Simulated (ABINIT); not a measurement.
A run of ABINIT 10.8.3 (patched build) is set up as follows.

The input run.abi:

```
# Datasets: ground state, then fixed potential
ndtset 2

# Pseudopotentials
pp_dirpath "./"
pseudos "Ta_ONCV_PBE-1.2.upf, N_ONCV_PBE-1.2.upf"

# Structure
acell 5.9097083415 5.9097083415 5.9097083415
rprim
     0.0000000000     0.7071067812     0.7071067812
     0.7071067812     0.0000000000     0.7071067812
     0.7071067812     0.7071067812     0.0000000000
ntypat 2
znucl 73 7
natom 2
typat 1 2
xred
     0.5000000000     0.5000000000     0.5000000000
     0.0000000000     0.0000000000     0.0000000000

# Plane-wave basis
ecut 1360.569312 eV

# Exchange and correlation
ixc -212241
usekden 1

# Bands and occupations
occopt 3
tsmear 0.05 eV

# SCF cycle
nstep 100

# Output
iomode 3
prtwf 0
prteig 0
prtebands 0
enunit 1
prtden1 1
prtkden1 1

# Dataset 1
kptopt1 1
ngkpt1 10 10 10
nshiftk1 1
shiftk1 0.0 0.0 0.0
nband1 20
toldfe1 1.0e-8

# Dataset 2: bands along G-X-W-K-G-L-U-W-L-K
iscf2 -2
getden2 1
getkden2 1
nband2 24
nbdbuf2 2
tolwfr2 1.0e-12
kptopt2 -9
ndivsm2 8
prteig2 1
kptbounds2
     0.0000000000     0.0000000000     0.0000000000
     0.5000000000     0.0000000000     0.5000000000
     0.5000000000     0.2500000000     0.7500000000
     0.3750000000     0.3750000000     0.7500000000
     0.0000000000     0.0000000000     0.0000000000
     0.5000000000     0.5000000000     0.5000000000
     0.6250000000     0.2500000000     0.6250000000
     0.5000000000     0.2500000000     0.7500000000
     0.5000000000     0.5000000000     0.5000000000
     0.3750000000     0.3750000000     0.7500000000
```

Potentials or basis: SG15 NC PBE v1.2.

The run is started by

```console
$ abinit run.abi > log 2>&1
```

Q: Estimate the pressure.

A: -7.1 GPa.

Q: What does it give for the band gap on the k mesh?

A: None (metal or under the smearing width).

Levels at the corners of the path, in eV from the Fermi level:
```tsv
point	band 14	band 15	band 16	band 17	band 18	band 19
Γ	-3.82	-3.82	-2.09	-2.09	-2.09	0.11
X	-5.43	-4.66	-4.66	2.13	3.44	3.44
W	-6.83	-6.83	-0.21	-0.21	3.45	3.95
K	-6.87	-6.16	-2.23	2.39	2.48	4.45
Γ	-3.82	-3.82	-2.09	-2.09	-2.09	0.11
L	-7.53	-7.53	1.84	1.84	1.92	3.62
U	-6.87	-6.16	-2.23	2.39	2.48	4.45
W	-6.83	-6.83	-0.21	-0.21	3.45	3.95
L	-7.53	-7.53	1.84	1.84	1.92	3.62
K	-6.87	-6.16	-2.23	2.39	2.48	4.45
```

Caveat: the potentials were made for another functional, which shifts forces and pressure; spin-orbit coupling is left out, which moves the levels of the heavy elements.

Cost: the revTPSS band structure behind this (2 atoms in its input) needed 12 min of wall time on one thread of Arm Neoverse V1. The host was shared with other jobs.
